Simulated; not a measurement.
Runs of the program on WS2 (Tungstenite). Symmetry: P6_3/mmc, No. 194, hexagonal system. Conventional cell: a = 3.180 Å, b = 3.180 Å, c = 12.500 Å, α = 90.00°, β = 90.00°, γ = 120.00°. Around W (site symmetry -6m2) lie 6 S at 2.41 Å. S (site symmetry 3m) is surrounded by 3 W at 2.41 Å.

```csv
task,level,cell,cutoff (eV),points for each segment of the path,gap on the mesh (eV),pressure (GPa),relaxed volume (Å³/atom),largest force (eV/Å)
band structure,PBE,as given,420,14,(b),2.3,-,0.13
relaxation of cell and atoms,PBE,relaxed,420,-,1.78,0.0,21.79,-
band structure,r2SCAN,as given,500,14,1.23,0.2,-,0.12
relaxation of cell and atoms,r2SCAN,relaxed,500,-,(a),0.0,19.09,-
band structure,LDA,as given,420,14,1.04,-5.6,-,0.36
```

Alike in all rows: potentials or basis built-in PAW; no spin polarisation; k mesh 10 × 10 × 3; smearing fermi-dirac 0.05 eV.

Question: Estimate the missing entries.

Answer: (a) 1.45; (b) 1.12.

Caveats: spin-orbit coupling is left out, which moves the levels of the heavy elements; the k mesh misses the band edges, so the gap on the mesh is wider than the one along the path (some runs); the PAW data sets come from PBE, with cores solved anew for the run's functional, which leaves a small shift of forces and pressure (some runs); odd divisions of the mesh miss points on the zone boundary, where band edges often lie, so the gap on the mesh can be too wide (some runs); the plane-wave basis is chosen anew once the cell has moved, so the energies of steps on either side of that aren't comparable (some runs); this functional lacks dispersion, which binds the layers, so the pressure and a relaxed spacing across them are unreliable (some runs); the volume moved by over 15 % (some runs).

A k mesh can miss the band edges, and the runs leave out spin-orbit coupling on W.

Wall-clock times with 6 atoms in the input: PBE band structure, 11 s; LDA band structure, 15 s; r2SCAN band structure, 22 s; r2SCAN cell relaxation, 38 s; PBE cell relaxation, 47 s. They ran on 2 threads of AMD EPYC 7R43 (Zen 3). Launch command: `dft run input.yaml --threads 2 --pin off --max-ram 5632MiB --backend cpu --events-out ev --progress --plain --runs-dir out`. This isn't a like-for-like benchmark. The hosts were shared, so the times are rough. The program was a development build.
